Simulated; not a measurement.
## Ti$_{4}$AlN$_{3}$: one atom moved along a line

All numbers below come from DFT PBE, scalar-relativistic, plane waves, PAW. The runs took a 420 eV cutoff, a Γ-centred 18×18×2 mesh and Gaussian smearing (0.15 eV). No spin polarisation. Energies are free energies at this smearing, counted from the undisturbed cell; pressure is positive in compression.

Zero of the scan (relaxed at this level; it needn't be the usual structure):

```yaml
crystal:
  lattice:
    - [2.99298, 0.00000, 0.00000]
    - [-1.49649, 2.59200, 0.00000]
    - [0.00000, 0.00000, 23.46493]
  atoms:
    - { symbol: Ti, position: [0.00000, 0.00000, 0.15419] }
    - { symbol: Ti, position: [0.00000, 0.00000, 0.65419] }
    - { symbol: Ti, position: [0.00000, 0.00000, 0.34581] }
    - { symbol: Ti, position: [0.00000, 0.00000, 0.84581] }
    - { symbol: Ti, position: [0.33333, 0.66667, 0.05383] }
    - { symbol: Ti, position: [0.66667, 0.33333, 0.55383] }
    - { symbol: Ti, position: [0.33333, 0.66667, 0.44617] }
    - { symbol: Ti, position: [0.66667, 0.33333, 0.94617] }
    - { symbol: Al, position: [0.33333, 0.66667, 0.25000] }
    - { symbol: Al, position: [0.66667, 0.33333, 0.75000] }
    - { symbol: N, position: [0.00000, 0.00000, 0.00000] }
    - { symbol: N, position: [0.00000, 0.00000, 0.50000] }
    - { symbol: N, position: [0.66667, 0.33333, 0.10553] }
    - { symbol: N, position: [0.33333, 0.66667, 0.60553] }
    - { symbol: N, position: [0.66667, 0.33333, 0.39447] }
    - { symbol: N, position: [0.33333, 0.66667, 0.89447] }
```

Atom 11 (N) is moved by x along the Cartesian unit vector (0.707, -0.707, 0.000); the cell and all other atoms stay fixed. The cell is metallic on the mesh throughout.

```
  x (Å)  ΔE (meV/cell) force along x on the moved atoms (eV/Å) pressure (GPa)
-0.4500         1093.9                                     4.79             3.1
-0.1500              ?                                        ?             0.4
 0.0000            0.0                                     0.00             0.0
 0.2250          276.7                                    -2.45             0.8
 0.3000          490.7                                    -3.25             1.4
 0.3750          763.4                                    -4.02             2.2
```

By symmetry 0.4500 repeats -0.4500, -0.3000 repeats 0.3000, 0.1500 repeats -0.1500 in energy, with the opposite slope along the path.

(1) Give the withheld values.

Results:

(1) ΔE (meV/cell) at x (Å) = -0.1500: 123.2; force along x on the moved atoms (eV/Å) at x (Å) = -0.1500: 1.64.

Cost: 6 runs of about 66 core-minutes in all, on Intel Xeon Processor @ 2.50GHz (Skylake/Cascade Lake) (shared hosts).